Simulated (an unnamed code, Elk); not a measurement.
Convergence of CdS

```
CELL_PARAMETERS angstrom
0.00000 2.91000 2.91000
2.91000 0.00000 2.91000
2.91000 2.91000 0.00000
ATOMIC_POSITIONS crystal
Cd 0.00000 0.00000 0.00000
S 0.75000 0.75000 0.75000
```

Atom numbers follow the list: Cd1, S2.

The cell is COD entry 1011260, as deposited and not checked against the literature; nothing was relaxed. It is an old determination, and later ones may differ.

Sphere radii of the base run: Cd 2.37, S 2.01 bohr.

Method: DFT, PBE, all-electron APW+lo, Dirac cores, scalar-relativistic bands (Elk 11.2.3 with local patches).

Sampling and basis: a Γ-centred 8×8×8 k mesh, Fermi–Dirac smearing of 0.0272 eV, R·Kmax = 8 on the mean sphere radius, lmax = 10, no spin polarisation; Elk's stock basis has no local orbital for empty d or f shells, so empty levels can lie too high; the unnamed code's LAPW agrees with Elk's plain run of this crystal within 0.15 eV in the gap (where the two part, Elk's levels and gaps are left out). One setting is then changed at a time.

```tsv
lmaxo	free energy less the base's (meV/atom)	gap on the mesh (eV)	Cd1 1s below the valence-band top (eV)	charge in the sphere of Cd1 (e)	loops	basis size at Γ
7 (base)	0.0	1.151	26505.50	46.161	17	305
3	26.7	1.164	26505.51	46.152	17	305
4	?	1.156	26505.50	46.160	17	305
5	2.1	1.152	26505.50	46.160	17	305
9	?	1.151	26505.50	46.161	17	305
```

What belongs in the row "9", column "free energy less the base's (meV/atom)"?

0.5.

Give the missing entry: row "4", column "free energy less the base's (meV/atom)".

5.7.

Wall-clock times with 2 atoms in the input: unnamed code, 21 s on one thread of Arm Neoverse V2. The times give a sense of scale. Some hosts were shared with other jobs. The unnamed code was a development build.
